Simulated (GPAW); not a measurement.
SnP:

```
Sn P
1.0
     0.00000    2.77934    2.77934
     2.77934    0.00000    2.77934
     2.77934    2.77934    0.00000
Sn P
1 1
Cartesian
  2.7793 2.7793 2.7793
  0.0000 0.0000 0.0000
```

The cell comes from a database or a generator and needn't be the stable form of this composition.

- Program: GPAW 26.7.0
- Task: single point
- Functional: PBE
- Potentials or basis: GPAW PAW data sets (gpaw-data 1.2.1)
- Cutoff: 600 eV
- Basis: pw
- k mesh: 8 × 8 × 8
- Occupations: fermi-dirac, width 0.05 eV
- Spin: no spin polarisation

On this cell: pressure 1.1 GPa; largest force zero by symmetry; band gap on the k mesh none (metal or under the smearing width).

The same run follows on a disturbed copy (atoms moved at random, drawn with an rms of 0.05 Å):

```
Sn P
1.0
     0.00000    2.77934    2.77934
     2.77934    0.00000    2.77934
     2.77934    2.77934    0.00000
Sn P
1 1
Direct
  0.50049 0.49695 0.49559
  0.98547 0.02026 0.00592
```

What changes?

The energy (extrapolated to zero smearing) moves by +3.7 meV/atom; pressure 1.4 GPa; largest force 0.159 eV/Å; band gap on the k mesh none (metal or under the smearing width).

Forces on the atoms (eV/Å):
```
Sn   0.155 -0.019  0.033
P   -0.155  0.019 -0.033
```

Stress tensor (GPa, compression positive):
```
 2.09 -0.03  0.05
-0.03  0.96 -0.01
 0.05 -0.01  1.01
```

Timing: of two timed runs behind this (PBE single point; inputs of 2 atoms), the shorter took 8.4 s of wall time and the longer 3.4 min, on one thread of AMD EPYC 9R45 (Zen 5) or Arm Neoverse N1. The hosts were shared, so the times are rough.
